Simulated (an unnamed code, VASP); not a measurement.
Two plane-wave programs on MgS (Niningerite)

The input POSCAR:

```
MgS
1.0
    0.0000000000      2.6016500000      2.6016500000
    2.6016500000      0.0000000000      2.6016500000
    2.6016500000      2.6016500000      0.0000000000
Mg S
1 1
Direct
    0.0000000000      0.0000000000      0.0000000000
    0.5000000000      0.5000000000      0.5000000000
```

INCAR.step1

```
ALGO     = Normal         # electronic algorithm
EDIFF    = 1E-4           # SCF threshold, eV
ENCUT    = 600            # plane-wave cutoff, eV
GGA      = PE             # functional
ISMEAR   = 0              # smearing method
LASPH    = True           # aspherical terms in the spheres
LCHARG   = False          # write CHGCAR
LREAL    = False          # projectors in reciprocal space
LWAVE    = True           # write WAVECAR
NELM     = 100            # most SCF steps
PREC     = Accurate       # precision mode
SIGMA    = 0.02           # smearing width, eV
```

INCAR.step2

```
ALGO     = Normal         # electronic algorithm
EDIFF    = 1E-6           # SCF threshold, eV
EDIFFG   = -0.005         # ionic threshold
ENCUT    = 600            # plane-wave cutoff, eV
IBRION   = 2              # ionic algorithm
ISIF     = 3              # what is computed and relaxed
ISMEAR   = 0              # smearing method
ISTART   = 1            
LASPH    = True           # aspherical terms in the spheres
LCHARG   = False          # write CHGCAR
LMIXTAU  = True         
LREAL    = False          # projectors in reciprocal space
LWAVE    = False          # write WAVECAR
METAGGA  = R2SCAN         # meta-GGA
NELM     = 100            # most SCF steps
NSW      = 100            # ionic steps
PREC     = Accurate       # precision mode
SIGMA    = 0.02           # smearing width, eV
```

Contents of KPOINTS:

```
k-points
0
Gamma
  8 8 8
```

Input for the unnamed code:

```yaml
crystal:
  lattice:
    - [0.0, 2.60165, 2.60165]
    - [2.60165, 0.0, 2.60165]
    - [2.60165, 2.60165, 0.0]
  atoms:
    - { symbol: Mg, position: [0.0, 0.0, 0.0] }
    - { symbol: S, position: [0.5, 0.5, 0.5] }
basis:
  ecutwfc: 500
kpoints:
  mp_grid: { grid: [8, 8, 8] }
hamiltonian:
  xc: r2scan
scf:
  occupations: { method: gaussian, width: 0.02 }
output:
  forces: true
  stress: true
  eigenvalues: true
relax:
  adjacent_minimum: "off"
  f_tol: 0.005
  max_steps: 80
  cell: { stress_tol: 0.05 }
```

Alike in both runs: task relaxation of cell and atoms; functional r2SCAN; k mesh 8 × 8 × 8; occupations gaussian, width 0.02 eV; no spin polarisation.

|  | VASP | unnamed code |
| --- | --- | --- |
| version | VASP 6.6.1 | unnamed code |
| potentials or method | VASP PAW PBE potentials, release 64 (Mg, S) | scalar-relativistic, plane waves, PAW |
| plane-wave cutoff (eV) | 600 | 500 |
| valence electrons in the cell | 8 | 16 |

```tsv
	VASP	unnamed code	unnamed code less VASP
gap on the k mesh at the Fermi level, each at its own relaxed structure (eV)	3.45	3.46	+0.016
relaxed volume (Å³/atom)	17.51	17.61	+0.104
relaxed cell length with the largest relative difference (Å)	3.672	3.679	+0.0072
```

The two sets of potentials don't hold the same shells in valence.

Caveats: the PAW data sets were made with another functional, which shifts forces and pressure a little (VASP). A k mesh can miss the band edges. r2SCAN opens gaps a little over a GGA but as a rule still falls short of measured ones.

Time and hardware:

- unnamed code: 4.7 s of wall time on 1 thread of an Intel Xeon Platinum 8375C (Ice Lake), started by `dft run input.yaml --threads 1 --pin off --max-ram 2560MiB --backend cpu --events-out ev --progress --plain --runs-dir out`.

Each time is that of a single run on a host shared with other jobs, which can slow it. The unnamed code's time covers its whole relaxation, of 2 steps. The unnamed code was a development build. These times show the scale of the cost.
